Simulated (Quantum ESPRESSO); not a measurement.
Crystal: CrB2.

```
Cr B
1.0
     2.97000    0.00000    0.00000
    -1.48500    2.57210    0.00000
     0.00000    0.00000    3.07000
Cr B
1 2
Direct
  0.00000 0.00000 0.00000
  0.66667 0.33333 0.50000
  0.33333 0.66667 0.50000
```

```yaml
Program: Quantum ESPRESSO 7.5
Task: phonons
Functional: PBE
Potentials_or_basis: JTH 2.0 PBE
Cutoff: 490 eV
Density_cutoff: 2939 eV
k_mesh: 10 × 10 × 9
Occupations: gaussian, width 0.272 eV
Spin: collinear spin, ferromagnetic start
Starting_moments: "[3.0, 0.0, 0.0] μB"
Mixing_beta: 0.3
Most_SCF_iterations: 120
SCF_threshold: 6e-10 Ry
```

Question: What is the highest optical frequency at the zone centre?

Answer: 936 cm⁻¹, a mode of symmetry E2g (Raman).

Optical modes at Γ, degenerate ones joined:
```
cm⁻¹  components  symmetry  active in
 416           2       E1u         IR
 450           1       A2u         IR
 535           1       B1g     silent
 936           2       E2g      Raman
```

Caveat: the mesh is thin for the phonons of a metal; a cell with one magnetic atom can't hold antiferromagnetic order, which such compounds often take.

Timing: the PBE phonon run behind this needed 22 min of wall time on one thread of Arm Neoverse V1. The host was shared with other jobs, which can slow a run.
